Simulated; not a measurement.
# ZrC: a jump of B

Computed with an electronic-structure code, DFT PBE, scalar-relativistic, plane waves, PAW. (420 eV cutoff, 4×4×4 k-mesh, Gaussian smearing of 0.10 eV, no spin polarisation)

Host crystal, relaxed:

```
Zr C
1.0
     0.00000    2.35433    2.35433
     2.35433    0.00000    2.35433
     2.35433    2.35433    0.00000
Zr C
1 1
Direct
  0.00000 0.00000 0.00000
  0.50000 0.50000 0.50000
```

In a supercell of 16 host sites, interstitial B hops to an equivalent place, moving 1.95 Å between the relaxed ends. Climbing-image nudged elastic band at fixed cell with images 0 (start) to 4 (end), the path measured over all atoms, converged to 0.05 eV/Å; the order of the saddle wasn't checked, and the small cell leaves errors of about a tenth of an eV.

Supercell rows in host cell vectors: 0 -2 2; 0 0 2; -2 0 2. B was set at (0.250, 0.250, 0.250) of the host cell.

At the relaxed start B has 3 C at 1.73 Å, 1 Zr at 2.06 Å, 3 Zr at 2.24 Å, 1 C at 2.50 Å.

(1) What barrier does the band give, and what surrounds the atom at the top?

## Answers

(1) 0.38 eV at image 2, where B has 2 C at 1.51 Å, 2 Zr at 2.02 Å, 4 Zr at 2.82 Å.

Cost: 1 run of about 20 core-minutes, on Arm Neoverse V2 (shared hosts).